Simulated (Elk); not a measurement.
## Core levels of BaHCl

```
CELL_PARAMETERS angstrom
4.40800 0.00000 0.00000
0.00000 4.40800 0.00000
0.00000 0.00000 7.20200
ATOMIC_POSITIONS crystal
Ba 0.00000 0.50000 0.21500
Ba 0.50000 0.00000 0.78500
H 0.00000 0.00000 0.00000
H 0.50000 0.50000 0.00000
Cl 0.00000 0.50000 0.65000
Cl 0.50000 0.00000 0.35000
```

Atoms are numbered in the order listed.

The geometry is COD entry 9009159, unchecked; take it as a test cell.

These are results of Elk 11.2.3 with local patches, DFT, PBE, all-electron APW+lo, Dirac cores, scalar-relativistic bands, not measurements.

Settings: a Γ-centred 5×5×3 k mesh, Fermi–Dirac smearing of 0.0136 eV, R·Kmax = 7.5 on the mean sphere radius, lmax = 10, no spin polarisation; Elk's stock basis has no local orbital for empty d or f shells, so empty levels can lie too high; no run of a second program bears this one out, and levels, gaps and moments can depend on Elk's basis and start.

Levels are Kohn–Sham eigenvalues in eV below the valence-band top. Cores are solved by the Dirac equation on point nuclei, without Breit or QED terms; the bands are scalar-relativistic. These are initial-state values: measured binding energies are usually larger (except deep s levels of the heaviest atoms), while splittings and shifts carry over better.

Ba1 (sphere radius 2.80 bohr, 53.66 e inside): 1s 37222.5, 2s 5874.6, 2p1/2 5533.0, 2p3/2 5151.2, 3s 1233.80, 3p1/2 1090.51, 3p3/2 1016.71, 3d3/2 765.44, 3d5/2 749.71, 4s 235.63, 4p1/2 183.54, 4p3/2 168.16
Cl5 (sphere radius 2.20 bohr, 15.69 e inside): 1s 2743.4, 2s 245.11, 2p1/2 185.16, 2p3/2 183.47

**Question.** What are the spin–orbit splittings of the core shells of Cl5?

**Answer.** 2p 1.7 eV.

The Elk run behind this (6 atoms in its input) took 2.4 min of wall time on 2 threads (processor not recorded).
